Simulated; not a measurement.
**SiMo3: competing structures**

The calculation used an electronic-structure code, DFT PBE, scalar-relativistic, plane waves, PAW. All cells share a 420 eV cutoff and Γ-centred k meshes spaced at most 0.3 Å⁻¹ (0.19 for metals, 2π included).

Temperature and zero-point effects are left out. Larger cells and other orderings weren't all tried, so the list isn't exhaustive. For metals, differences of a few meV/atom aren't resolved. No run is spin-polarised.

```csv
#,started from,space group,atoms,V (Å³/atom),ΔE (meV/atom),gap on mesh (eV)
1,database cell,Pm-3n (No. 223),8,14.8,0,0.00
2,Ni3Sn (D0_19) type,P6_3/mmc (No. 194),8,15.0,234,0.00
3,Cu3Au (L1_2) type,Pm-3m (No. 221),4,15.0,351,0.00
4,Li3N type,P6/mmm (No. 191),4,19.3,1364,0.00
5,ReO3 type,Pm-3m (No. 221),4,23.4,2429,0.00
```

The lowest structure: Space group Pm-3n (No. 223), cubic, a = 4.906 Å. Si has 12 Mo at 2.74 Å; around Mo lie 2 Mo at 2.45 Å, 4 Si at 2.74 Å and 8 Mo at 3.00 Å. Its energy against the elements is -0.32 eV/atom. Formation energies are uncorrected and refer to the lowest elemental structures computed at the same level.

```
Si Mo
1.0
     4.90645    0.00000    0.00000
     0.00000    4.90645    0.00000
     0.00000    0.00000    4.90645
Si Mo
2 6
Direct
  0.50000 0.50000 0.50000
  0.00000 0.00000 0.00000
  0.00000 0.50000 0.25000
  0.00000 0.50000 0.75000
  0.50000 0.75000 0.00000
  0.50000 0.25000 0.00000
  0.75000 0.00000 0.50000
  0.25000 0.00000 0.50000
```

The second: Space group P6_3/mmc (No. 194), hexagonal, a = 5.421 Å, c = 4.707 Å. Si is coordinated by 12 Mo at 2.71–2.82 Å; Mo has 8 Mo at 2.70–2.83 Å and 4 Si at 2.71–2.82 Å.

Timing: 10 of the runs behind this took 1.4 to 84 s of wall time each (median 15 s), on 1 to 4 threads of various AMD EPYC, Arm Neoverse and Intel Xeon processors (where recorded). Launch command of the longest: `dft run input.yaml --threads 2 --pin off --max-ram 5120MiB --backend cpu --events-out ev --progress --plain --runs-dir out`. Some hosts were shared, so the times are rough. The program was a development build.
